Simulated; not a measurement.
ZrTi: pressure against volume

ZrTi, P-6m2, a = 3.105 Å, c = 4.907 Å. The structure is a Materials Project entry; whether it is the stable form wasn't checked. The program: PBE, PAW, 420 eV, Γ-centred 15×15×8 mesh on 2 atoms, Gaussian smearing 0.10 eV; no spin polarisation. Shape and atoms are relaxed at each volume; pressure is positive in compression.

```tsv
V (Å³/atom)	P (GPa)
18.032	?
18.647	10.84
19.262	6.73
19.877	3.14
20.491	0.00
21.106	-2.75
21.721	-5.16
22.541	-7.91
```

Task: Take V0 = 20.491 Å³/atom, fit the third-order Birch–Murnaghan form to the other rows, and predict the missing pressure.

Result: With the Eulerian strain f = ½[(V0/V)^(2/3) − 1] and y = P/[3f(1 + 2f)^(5/2)], the form is the line y = B0 + 1.5 B0 (B0′ − 4) f. Rows (f, y): 0.03244, 95.2; 0.02105, 96.1; 0.01024, 97.2; -0.00976, 98.7; -0.01906, 99.4; -0.03079, 100.4. Means f = 0.0006867, y = 97.833; Σ(Δf)² = 0.003004, ΣΔfΔy = -0.2457; the slope is their ratio. y = 97.89 − 81.80 f GPa, so B0 = 97.9 GPa and B0′ = 4 + 2 × (-81.80)/(3 × 97.89) = 3.44. At V = 18.032, f = 0.04448, y = 94.25 and P = 15.56 GPa. The run gave 15.54 GPa, so the fit is 0.02 GPa too high, a small miss on the scale of the series.

Wall-clock times with 2 atoms in the input, where recorded: PBE fixed-volume relaxation (6 runs), 23 to 28 s each; PBE cell relaxation, 40 s. They ran on one thread (processor not recorded). The times give a sense of scale, and aren't a controlled comparison. The program was a development build.
